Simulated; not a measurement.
Runs of the program on TiRh. The structure is cubic, space group Pm-3m (No. 221). Conventional cell: a = 3.115 Å, b = 3.115 Å, c = 3.115 Å, α = 90.00°, β = 90.00°, γ = 90.00°. Rh (site symmetry m-3m) is surrounded by 8 Ti at 2.70 Å. Ti (site symmetry m-3m) is surrounded by 8 Rh at 2.70 Å. The cell comes from a database or a generator and needn't be the stable form of this composition.

```csv
task,level,spin,cell,k mesh,smearing,points for each segment of the path,gap on the mesh (eV),pressure (GPa)
band structure,PBE,off,as given,9 × 9 × 9,fermi-dirac 0.05 eV,14,none,-0.9
band structure,PBE,"SOC, no magnetisation",as given,7 × 7 × 7,fermi-dirac 0.05 eV,14,none,(a)
relaxation of cell and atoms,PBE,off,relaxed,9 × 9 × 9,fermi-dirac 0.05 eV,-,none,0.0
band structure,LDA,off,as given,9 × 9 × 9,fermi-dirac 0.05 eV,14,none,-13.1
single point,PBE,off,as given,9 × 9 × 9,gaussian 0.011 eV,-,none,-0.9
```

Alike in all rows: potentials or basis built-in PAW; cutoff (eV) 420.

Problem. Estimate the missing entries.

Solution. (a) -1.2.

Caveats: the plane-wave basis is chosen anew once the cell has moved, so the energies of steps on either side of that aren't comparable (some runs); the PAW data sets come from PBE, with cores solved anew for the run's functional, which leaves a small shift of forces and pressure (some runs).

A k mesh can miss the band edges, and rows without SOC leave out spin-orbit coupling on Rh.

A gap of «none» marks a metal or a gap under the smearing width.

Wall time of the runs with 2 atoms in the input: PBE single point, 1.2 s; PBE band structure, 2.3 s; LDA band structure, 2.9 s; PBE cell relaxation, 5.2 s; PBE band structure with spin-orbit coupling, 16 s. They ran on 2 threads of Arm Neoverse N1. The times give a sense of scale, and aren't a controlled comparison. The hosts were shared, and the program was a development build.
